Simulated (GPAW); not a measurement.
# Ge (P6_3/mmc) in GPAW: a series of runs

The runs below take Ge through equation of state, single point, band structure, with r2SCAN, TB-mBJ.

Program: GPAW 26.7.0. These are calculated values, not measurements. Logs are shortened: lines on timing, memory, paths and dates and some standing lists are left out, and cuts for length are marked. The log counts tension as positive stress, the text compression.

### 1 Starting point

The structure is hexagonal, space group P6_3/mmc (No. 194). Conventional cell: a = 3.998 Å, b = 3.998 Å, c = 6.599 Å, α = 90.00°, β = 90.00°, γ = 120.00°. Ge (site symmetry 3m) is surrounded by 4 Ge at 2.45 to 2.47 Å.

This isn't the form of Ge at room conditions, which is diamond.

### 2 Equation of state, r2SCAN

File run.py:

```python
from ase import Atoms
from ase.eos import EquationOfState
from ase.io import Trajectory
from ase.units import GPa
from gpaw import GPAW, PW

atoms = Atoms(['Ge', 'Ge', 'Ge', 'Ge'],
              cell=[[3.9975858431, 0.0, 0.0],
                    [-1.9987929216, 3.462010894, 0.0],
                    [0.0, 0.0, 6.59937795]],
              scaled_positions=[[0.3333333333, 0.6666666667, 0.93709875],
                                [0.6666666667, 0.3333333333, 0.43709875],
                                [0.3333333333, 0.6666666667, 0.56290125],
                                [0.6666666667, 0.3333333333, 0.06290125]],
              pbc=True)

traj = Trajectory('eos.traj', 'w')
volumes, energies = [], []
for x in [0.94, 0.96, 0.98, 1.0, 1.02, 1.04, 1.06]:
    a = atoms.copy()
    a.set_cell(atoms.cell * x**(1 / 3), scale_atoms=True)
    calc = GPAW(mode=PW(600),
                xc='MGGA_X_R2SCAN+MGGA_C_R2SCAN',
                kpts={'size': (6, 6, 4), 'gamma': True},
                occupations={'name': 'fermi-dirac', 'width': 0.05},
                nbands=18,
                convergence={'density': 1e-05, 'energy': 1e-05},
                maxiter=150,
                txt=f'eos-{x:.2f}.txt')
    a.calc = calc
    energies.append(a.get_potential_energy(force_consistent=True))
    volumes.append(a.get_volume())
    p = -a.get_stress()[:3].mean() / GPa
    calc.write(f'eos-{x:.2f}.gpw')
    traj.write(a)
    print(f'{x:.2f} {volumes[-1]:10.4f} A^3 {energies[-1]:14.6f} eV {p:9.3f} GPa', flush=True)

v0, e0, B = EquationOfState(volumes, energies, eos='birchmurnaghan').fit()
print(f'V0 = {v0:.4f} A^3, E0 = {e0:.6f} eV, B0 = {B / GPa:.2f} GPa')
```

Potentials or basis: GPAW PAW data sets (gpaw-data 1.2.1), pw.

On the command line:

```sh
OMP_NUM_THREADS=1 python run.py
```

The log of the run:

```text
__  _  _
 | _ |_)|_||  |
 |__||  | ||/\| - 26.7.0

Input parameters:
  mode=PW(ecut=600.0),
  convergence={'density': 1e-05, 'energy': 1e-05},
  kpts=MonkhorstPack(size=(6, 6, 4), gamma=True),
  maxiter=150,
  nbands=18,
  occupations=Occupations(name='fermi-dirac', width=0.05),
  xc=XC(name='MGGA_X_R2SCAN+MGGA_C_R2SCAN')

Diagonalizing LCAO Hamiltonian
Converting LCAO to pw mode

        Ge

        Ge
            Ge

            Ge

Atoms  # Å, Bohr magnetons
|   | symbol |         x |        y |        z |    initial magnetic moments |
|---|--------|-----------|----------|----------|-----------------------------|
| 0 |     Ge | -0.000000 | 2.260892 | 6.058024 | ( 0.0000,  0.0000,  0.0000) |
| 1 |     Ge |  1.957990 | 1.130446 | 2.825694 | ( 0.0000,  0.0000,  0.0000) |
| 2 |     Ge | -0.000000 | 2.260892 | 3.638965 | ( 0.0000,  0.0000,  0.0000) |
| 3 |     Ge |  1.957990 | 1.130446 | 0.406635 | ( 0.0000,  0.0000,  0.0000) |

Unit cell  # Å
| periodic |         x |        y |        z |  lengths |     angles |
|----------|-----------|----------|----------|----------|------------|
|      yes |  3.915980 | 0.000000 | 0.000000 | 3.915980 |  90.000000 |
|      yes | -1.957990 | 3.391338 | 0.000000 | 3.915980 |  90.000000 |
|      yes |  0.000000 | 0.000000 | 6.464659 | 6.464659 | 120.000000 |

Number of symmetries: 12
Symmetry operations  # r_c * U_cc + t_c -> r_c
|    | kind |            matrix            |
|----|------|------------------------------|
|  0 |  σ   |  1, 1, 0,  0,-1, 0,  0, 0, 1 |
|  1 |  S6  |  1, 1, 0, -1, 0, 0,  0, 0,-1 |
|  2 |  E   |  1, 0, 0,  0, 1, 0,  0, 0, 1 |
|  3 |  C2  |  1, 0, 0, -1,-1, 0,  0, 0,-1 |
|  4 |  C2  |  0, 1, 0,  1, 0, 0,  0, 0,-1 |
|  5 |  C3  |  0, 1, 0, -1,-1, 0,  0, 0, 1 |
|  6 |  S6  |  0,-1, 0,  1, 1, 0,  0, 0,-1 |
|  7 |  σ   |  0,-1, 0, -1, 0, 0,  0, 0, 1 |
|  8 |  σ   | -1, 0, 0,  1, 1, 0,  0, 0, 1 |
|  9 |  i   | -1, 0, 0,  0,-1, 0,  0, 0,-1 |
| 10 |  C3  | -1,-1, 0,  1, 0, 0,  0, 0, 1 |
| 11 |  C2  | -1,-1, 0,  0, 1, 0,  0, 0,-1 |

BZ-sampling:
  Number of BZ points: 144
  Number of IBZ points: 24

  Monkhorst-Pack size: [6, 6, 4]
  Monkhorst-Pack shift: [0.08333333333333333, 0.08333333333333333, 0.125]

K-points  # in reciprocal-cell coordinates
|     |                                coordinates |     weight |
|-----|--------------------------------------------|------------|
|   0 | (  0.00000000,   0.00000000,   0.00000000) | 0.00694444 |
|   1 | (  0.00000000,   0.00000000,   0.25000000) | 0.01388889 |
|   2 | (  0.00000000,   0.00000000,   0.50000000) | 0.00694444 |
|   3 | (  0.16666667,   0.00000000,  -0.25000000) | 0.04166667 |
|   4 | (  0.16666667,   0.00000000,   0.00000000) | 0.04166667 |
|   5 | (  0.16666667,   0.00000000,   0.25000000) | 0.04166667 |
|   6 | (  0.16666667,   0.00000000,   0.50000000) | 0.04166667 |
|   7 | (  0.33333333,  -0.16666667,   0.00000000) | 0.04166667 |
|   8 | (  0.33333333,  -0.16666667,   0.25000000) | 0.08333333 |
|   9 | (  0.33333333,  -0.16666667,   0.50000000) | 0.04166667 |
| ... |                                            |            |
|  23 | (  0.50000000,   0.50000000,   0.50000000) | 0.02083333 |

Plane wave coefficients: 2880
Cutoff: 600.0 eV

Spin-components: 1 (collinear spins)
Bands:           18
Projectors:      20
Spin-degeneracy: 2
Datatype:        complex128

Parallelization:
  kpt:    1
  domain: 1
  band:   1

Density:
  Valence electrons: 16.0
  Components: 1
  Grid points: [24 24 40]
  Charge: 0.0  # |e|

Potential:
  Grid points: [24 24 40]

species:
  Ge:
    name:    Germanium
    Z:       32.0
    valence: 4
    core:    28
    charge:  0.0  # [|e|]
    compensation charges:
      type: gauss
      rc: 0.32  # [Å]
      lmax: 2
    cutoffs:
      filter: 1.77  # [Å]
      core: 3.42  # [Å]
    projectors
    | kind |    occ | energy [eV] | rcut [Å] |
    |------|--------|-------------|----------|
    |   4s |  2.000 |     -11.726 |    1.005 |
    |   4p |  2.000 |      -3.896 |    1.005 |
    |    s |        |      15.485 |    1.005 |
    |    p |        |      23.315 |    1.005 |
    |    d |        |       0.000 |    1.005 |

    Using partial waves for Ge as LCAO basis

Reference energy: -228390.551410  # eV

eigensolver:
  PPCG
  Converge bands: occupied
  niter=2

density mixing:
  MSR1-Mixer
  Pratt-step length: 0.05
  Maximum mixing coefficient: 0.75
  Old densities: 10
  SVD Regularization: 0.005
  Good broyden scale: 1.0
  Trust region scale: 1.0
  Backstep threshold: 4.0
  History deletion threshold: 6.0
  Fourier metric: weight=20.0, sigma=0.015

occupation numbers:
  Fermi-Dirac:
    width: 0.0500  # eV

poisson solver:
  ecut: 4800.0  # eV

xc functional:
  name: MGGA_X_R2SCAN+MGGA_C_R2SCAN with 2 nearest neighbor stencil

convergence criteria:
[... 6 lines left out ...]
|iter     | |      energy | eigst |  dens |
|---------|-|-------------|-------|-------|
|iter:   1| |  -51.383316 | -0.39 |       |
|iter:   2| |  -49.687724 | -2.08 | -0.91 |
|iter:   3| |  -49.694180 | -1.55 | -0.91 |
|iter:   4| |  -49.767471 | -2.89 | -1.13 |
|iter:   5| |  -49.767870 | -4.32 | -2.36 |
|iter:   6| |  -49.768055 | -4.69 | -2.84 |
|iter:   7| |  -49.768058 | -6.47 | -3.79 |
|iter:   8| |  -49.768058c| -7.69c| -4.37 |
|iter:   9| |  -49.768058c| -8.17c| -5.20c|

Converged in 9 steps
Energy contributions relative to reference atoms: (reference = -228390.551410)

Energy contributions:
  Kinetic:          59.937572
  Coulomb:         -51.773424
  Zero:             -0.119595
  External:          0.000000
  Xc:              -57.812336
  Entropy:          -0.000548
  Spinorbit:         0.000000
  ----------------------------
  Free energy:     -49.768331
  Extrapolated:    -49.768058

dipole moment: (0.000243, 0.000421, 0.000803)  # |e|*Ang

Fermi level: 6.708
Eigenvalues  # (at kpt = [0.000, 0.000, 0.000])
| band index |      eig [eV] | occ [0-2] |
|------------|---------------|-----------|
|          0 |        -7.370 |     2.000 |
|          1 |        -5.094 |     2.000 |
|          2 |        -1.768 |     2.000 |
|          3 |         4.751 |     2.000 |
|          4 |         4.751 |     2.000 |
|          5 |         6.240 |     2.000 |
[... 8 lines left out ...]
|         14 |        11.387 |     0.000 |
|         15 |        13.287 |     0.000 |
|        ... |               |           |
|         17 |        14.221 |     0.000 |

Gap: 0.260 eV
Transition (v -> c):
  (s=0, k=0, n=7, [0.00, 0.00, 0.00]) -> (s=0, k=0, n=8, [0.00, 0.00, 0.00])
No difference between direct/indirect transitions

Stress tensor  # eV/Ang^3
|         x |         y |         z |
|-----------|-----------|-----------|
| -0.033308 | -0.000000 |  0.000000 |
| -0.000000 | -0.033308 |  0.000000 |
|  0.000000 |  0.000000 | -0.032203 |

# Writing to eos-0.94.gpw (mode='')
```

Run time: 10 min. Hardware: 1 thread of Arm Neoverse V2, shared host; peak memory 0.54 GiB.

Results:

```
Equilibrium volume                        : 22.86 Å³/atom (rough: see the caveat)
Bulk modulus at fixed shape and positions : 71 GPa (rough)
```

Energy against volume, from the lowest point:
```
volume (Å³/atom)  energy (meV/atom)
          21.463              21.78
          21.920               9.47
          22.377               2.38
          22.833               0.00
          23.290               1.74
          23.747               6.94
          24.203              15.22
```

Caveat: the cell was scaled at fixed shape and fractional positions, which overstates the stiffness of a crystal with free parameters, most of all of layers and chains; the PAW data sets were made with another functional, which shifts forces and pressure a little.

### 3 Single point, TB-mBJ

File run.py:

```python
from ase import Atoms
from ase.dft.bandgap import bandgap
from ase.io import write
from gpaw import GPAW, PW

atoms = Atoms(['Ge', 'Ge', 'Ge', 'Ge'],
              cell=[[3.9975858431, 0.0, 0.0],
                    [-1.9987929216, 3.462010894, 0.0],
                    [0.0, 0.0, 6.59937795]],
              scaled_positions=[[0.3333333333, 0.6666666667, 0.93709875],
                                [0.6666666667, 0.3333333333, 0.43709875],
                                [0.3333333333, 0.6666666667, 0.56290125],
                                [0.6666666667, 0.3333333333, 0.06290125]],
              pbc=True)

calc = GPAW(mode=PW(600),
            xc='TB09',
            kpts={'size': (6, 6, 4), 'gamma': True},
            occupations={'name': 'fermi-dirac', 'width': 0.05},
            nbands=18,
            convergence={'density': 1e-05, 'energy': 1e-05},
            eigensolver='cg',
            maxiter=150,
            txt='gpaw.txt')
atoms.calc = calc
energy = atoms.get_potential_energy()
calc.write('gs.gpw')
write('result.traj', atoms)
print('Fermi level:', round(calc.get_fermi_level(), 4), 'eV')
print(f'Gap: {bandgap(calc)[0]:.4f} eV, direct: {bandgap(calc, direct=True)[0]:.4f} eV')
```

Potentials or basis: GPAW PAW data sets for LDA (gpaw-data 1.2.1), pw.

On the command line:

```sh
OMP_NUM_THREADS=1 python run.py
```

It took 72 s on 1 thread of Arm Neoverse V2, shared host; peak memory 0.23 GiB.

It converged, with:

```
Band gap on the k mesh : 0.46 eV, direct
```

Levels at points of the mesh, in eV from the valence-band top:
| k point | band 4 | band 5 | band 6 | band 7 | band 8 | band 9 | band 10 | band 11 | band 12 | band 13 |
| --- | --- | --- | --- | --- | --- | --- | --- | --- | --- | --- |
| (0.00, 0.00, 0.00) | -1.54 | -1.54 | -0.27 | 0.00 | 0.00 | 0.46 | 0.79 | 2.48 | 2.48 | 2.99 |
| (0.00, 0.00, 0.50) | -4.63 | -0.93 | -0.93 | -0.93 | -0.93 | 1.22 | 1.22 | 3.56 | 3.56 | 3.56 |
| (0.50, 0.50, 0.00) | -6.59 | -4.48 | -3.06 | -2.73 | -1.50 | 0.96 | 2.12 | 3.88 | 3.90 | 4.57 |
| (0.50, 0.50, 0.50) | -7.70 | -2.53 | -2.53 | -2.43 | -2.43 | 0.99 | 0.99 | 2.41 | 2.41 | 6.30 |

Caveat: a model potential gives levels but no total energy; the PAW data sets were made with another functional, which shifts forces and pressure a little.

### 4 Band structure, r2SCAN

Edit run.py of step 3 so:

```diff
@@ -3,2 +3,3 @@
 from ase.io import write
+from ase.units import GPa
 from gpaw import GPAW, PW
@@ -16,3 +17,3 @@
 calc = GPAW(mode=PW(600),
-            xc='TB09',
+            xc='MGGA_X_R2SCAN+MGGA_C_R2SCAN',
             kpts={'size': (6, 6, 4), 'gamma': True},
@@ -21,3 +22,2 @@
             convergence={'density': 1e-05, 'energy': 1e-05},
-            eigensolver='cg',
             maxiter=150,
@@ -26,5 +26,18 @@
 energy = atoms.get_potential_energy()
+forces = atoms.get_forces()
+stress = atoms.get_stress()
 calc.write('gs.gpw')
 write('result.traj', atoms)
+print(f'Energy: {energy:.6f} eV')
+print('Forces (eV/A):')
+print(forces.round(4))
+print('Stress (GPa):', (stress / GPa).round(3))
 print('Fermi level:', round(calc.get_fermi_level(), 4), 'eV')
 print(f'Gap: {bandgap(calc)[0]:.4f} eV, direct: {bandgap(calc, direct=True)[0]:.4f} eV')
+
+path = atoms.cell.bandpath('GMKGALHA,LM,KH', npoints=60, eps=1e-4)
+bs_calc = calc.fixed_density(kpts=path, symmetry='off', nbands=34,
+                             convergence={'bands': 'CBM+6.0', 'eigenstates': 1e-6}, txt='bands.txt')
+bs = bs_calc.band_structure()
+bs.write('bs.json')
+print(f'Gap on the path: {bandgap(bs_calc)[0]:.4f} eV')
```

Potentials or basis: GPAW PAW data sets (gpaw-data 1.2.1), pw.

On the command line:

```sh
OMP_NUM_THREADS=1 python run.py
```

Wall time 3.5 min (1 thread of Arm Neoverse V2, shared host); peak memory 0.38 GiB.

Results (log left out):

| Item | Value |
| --- | --- |
| Free energy | -49.8554 eV |
| Pressure | 0.0 GPa |
| Band gap on the k mesh | 0.09 eV, direct |
| Band gap along the path | 0.09 eV, direct |

Stress tensor (GPa, compression positive):
```
 0.15  0.00  0.00
 0.00  0.15  0.00
 0.00  0.00 -0.15
```

Levels at the corners of the path, in eV from the valence-band top:
| point | band 6 | band 7 | band 8 | band 9 | band 10 | band 11 |
| --- | --- | --- | --- | --- | --- | --- |
| Γ | -0.29 | 0.00 | 0.00 | 0.09 | 0.29 | 2.31 |
| M | -3.33 | -3.02 | -1.64 | 0.63 | 1.85 | 3.72 |
| K | -3.71 | -3.71 | -3.45 | 1.56 | 4.85 | 4.85 |
| Γ | -0.29 | 0.00 | 0.00 | 0.09 | 0.29 | 2.31 |
| A | -1.03 | -1.03 | -1.03 | 0.87 | 0.87 | 3.48 |
| L | -2.77 | -2.65 | -2.65 | 0.64 | 0.64 | 2.27 |
| H | -4.56 | -2.25 | -2.25 | 1.41 | 1.41 | 4.32 |
| A | -1.03 | -1.03 | -1.03 | 0.87 | 0.87 | 3.48 |
| L | -2.77 | -2.65 | -2.65 | 0.64 | 0.64 | 2.27 |
| M | -3.33 | -3.02 | -1.64 | 0.63 | 1.85 | 3.72 |
| K | -3.71 | -3.71 | -3.45 | 1.56 | 4.85 | 4.85 |
| H | -4.56 | -2.25 | -2.25 | 1.41 | 1.41 | 4.32 |

Caveat: the PAW data sets were made with another functional, which shifts forces and pressure a little. r2SCAN opens gaps a little over a GGA but as a rule still falls short of measured ones.

### 5 Overview

| task | level | potentials or basis | band path | band points | gap on the mesh (eV) |
| --- | --- | --- | --- | --- | --- |
| equation of state | r2SCAN | GPAW PAW data sets (gpaw-data 1.2.1), pw | - | - | - |
| single point | TB-mBJ | GPAW PAW data sets for LDA (gpaw-data 1.2.1), pw | - | - | 0.46 |
| band structure | r2SCAN | GPAW PAW data sets (gpaw-data 1.2.1), pw | GMKGALHA,LM,KH | 60 | 0.09 |

Alike in all rows: no spin polarisation; cell as given; k mesh 6 × 6 × 4; cutoff (eV) 600; smearing fermi-dirac 0.05 eV.

Caveats: the PAW data sets were made with another functional, which shifts forces and pressure a little; the cell was scaled at fixed shape and fractional positions, which overstates the stiffness of a crystal with free parameters, most of all of layers and chains (some runs); a model potential gives levels but no total energy (some runs).

Total energies depend on the potentials used, so only differences within one code and one set of settings carry meaning.
